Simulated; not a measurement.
## Magnetic orders of FeBiO$_{3}$

The calculation used DFT PBE+U, scalar-relativistic, plane waves, PAW.

```yaml
crystal:
  lattice:
    - [2.78471, 1.60775, 2.29756]
    - [-2.78471, 1.60775, 2.29756]
    - [0.00000, -3.21551, 2.29756]
  atoms:
    - { symbol: Fe, position: [0.50000, 0.50000, 0.50000] }
    - { symbol: Bi, position: [0.00000, 0.00000, 0.00000] }
    - { symbol: O, position: [0.00000, 0.50000, 0.50000] }
    - { symbol: O, position: [0.50000, 0.00000, 0.50000] }
    - { symbol: O, position: [0.50000, 0.50000, 0.00000] }
```

* plane-wave cutoff: 420 eV
* Γ-centred k-mesh: 12×12×12
* occupation rule: Gaussian smearing, 0.05 eV
* U_eff on Löwdin-orthogonalised atomic d orbitals: Fe 2 eV
* list of starting moments (μB, in atom order): 4 0 0 0 0
* check for lower electronic states after the SCF: on

All runs keep this geometry, which isn't relaxed for the lowest state (largest force there 0.000 eV/Å, pressure -1.9 GPa) and needn't be a stable compound; relaxing each order can shift differences of a few meV. A propagation vector, in units of the reciprocal vectors, doubles the cell, which takes an equally dense mesh. Site moments are spin moments in atom-centred spheres that scale with the neighbour distance. The states are those that the runs reached from these starts; a lower one can exist.

Question: Order the starts by the energy of the state that they reach, lowest first.
A. ferromagnetic
B. antiferromagnetic, doubled cell, propagation vector (1/2, 1/2, 1/2)

Answer: B (0.00 meV/atom), A (61.4 meV/atom).

```csv
start,ends,energy above lowest (meV/atom),site moments (μB),gap on mesh (eV),P (GPa)
ferromagnetic,ferromagnetic,61.4,"Fe +3.55, O +0.14 (×3)",metal,-3.6
"antiferromagnetic, doubled cell, propagation vector (1/2, 1/2, 1/2)",antiferromagnetic,0.00,"Fe +3.71, Fe -3.71",0.13,-1.9
```

Symmetry holds off the tilts and polar distortions that many cubic perovskites undergo.

Of two timed runs behind this (PBE+U single point; inputs of 5 to 10 atoms), the shorter needed 36 s of wall time and the longer 50 s, on one thread of Intel Xeon 6975P-C (Granite Rapids). Launch command: `dft run input.yaml --threads 1 --pin off --max-ram 2560MiB --backend cpu --events-out ev --progress --plain --runs-dir out`. The hosts were shared, and the program was a development build.
